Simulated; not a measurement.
The system is TiSi.

```
CELL_PARAMETERS angstrom
1.81618 -2.11762 0.00000
1.81618 2.11762 0.00000
0.00000 0.00000 3.80393
ATOMIC_POSITIONS crystal
Ti 0.50000 0.50000 0.00000
Si 0.00000 0.00000 0.50000
```

The cell comes from a database or a generator and needn't be the stable form of this composition.

- Program: an electronic-structure code
- Task: relaxation of cell and atoms
- Functional: r2SCAN
- Dispersion: D4
- Potentials or basis: all-electron LAPW, scalar-relativistic
- Basis error allowed: 0.001 eV/atom
- k mesh: 10 × 10 × 7
- Occupations: fermi-dirac, width 0.05 eV
- Spin: no spin polarisation

At the start: volume 14.63 Å³/atom.

**Question.** How do energy, volume and symmetry change on relaxing?

**Answer.** Over 7 steps the energy falls by 4.0 meV/atom and the volume is 14.24 Å³/atom (-2.7 %); space group Cmmm (No. 65, to 0.05 Å).

The path:
| step | energy change (eV) | largest force (eV/Å) | volume (Å³) |
| --- | --- | --- | --- |
| 1 | 0.0000 | 0.0000 | 29.26 |
| 2 | -0.0070 | 0.0000 | 28.45 |
| 3 | -0.0075 | 0.0000 | 28.55 |
| 4 | -0.0078 | 0.0000 | 28.55 |
| 5 | -0.0079 | 0.0000 | 28.50 |
| 6 | -0.0079 | 0.0000 | 28.48 |
| 7 | -0.0079 | 0.0000 | 28.48 |

Final structure:
```
Ti Si
1.0
     1.80506   -2.06886    0.00000
     1.80506    2.06886    0.00000
     0.00000    0.00000    3.81263
Ti Si
1 1
Direct
  0.50000 0.50000 0.00000
  0.00000 0.00000 0.50000
```

The r2SCAN+D4 cell relaxation behind this (2 atoms in its input) took 76 s on one thread of Arm Neoverse V2, with a peak memory of 0.46 GiB. The command was `dft run input.yaml --threads 1 --pin off --max-ram 3072MiB --backend cpu --events-out ev --progress --plain --runs-dir out`. The host was shared, and the program was a development build.
